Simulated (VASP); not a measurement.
## TlCl: single point with r2SCAN

Crystal: TlCl.

```
Tl Cl
1.0
     0.00000    3.21955    3.21955
     3.21955    0.00000    3.21955
     3.21955    3.21955    0.00000
Tl Cl
1 1
Direct
  0.00000 0.00000 0.00000
  0.50000 0.50000 0.50000
```

The cell comes from a database or a generator and needn't be the stable form of this composition.

* Program: VASP 6.6.1
* Task: single point
* Functional: r2SCAN
* Potentials or basis: VASP PAW PBE potentials, release 64 (Tl_d, Cl)
* Cutoff: 520 eV
* k mesh: 6 × 6 × 6
* Occupations: gaussian, width 0.02 eV
* Spin: no spin polarisation
* Dipole correction: no
* Further INCAR settings: ALGO = Normal; EDIFF = 1e-07; NBANDS = 17

The pressure is -0.1 GPa and the band gap on the k mesh is 2.73 eV, direct.

Levels at points of the mesh, in eV from the valence-band top:
```csv
k point,band 6,band 7,band 8,band 9,band 10,band 11,band 12,band 13,band 14,band 15
"(0.00, 0.00, 0.00)",-10.07,-3.96,-1.94,-1.94,-1.94,7.40,7.40,7.40,9.43,9.43
"(0.50, 0.00, 0.00)",-10.05,-5.07,-1.78,-1.78,0.00,2.73,5.21,5.21,9.71,12.09
"(0.50, 0.50, 0.00)",-9.96,-3.47,-3.14,-2.39,-2.39,5.33,6.69,6.69,6.78,12.30
```

Run time: 40 s on 1 thread of Intel(R) Xeon(R) 6975P-C (Granite Rapids), on a shared host, peak memory 0.22 GiB.

Caveat: the PAW data sets were made with another functional, which shifts forces and pressure a little; spin-orbit coupling is left out, which as a rule narrows the gap of such compounds by several tenths of an eV. A k mesh can miss the band edges.
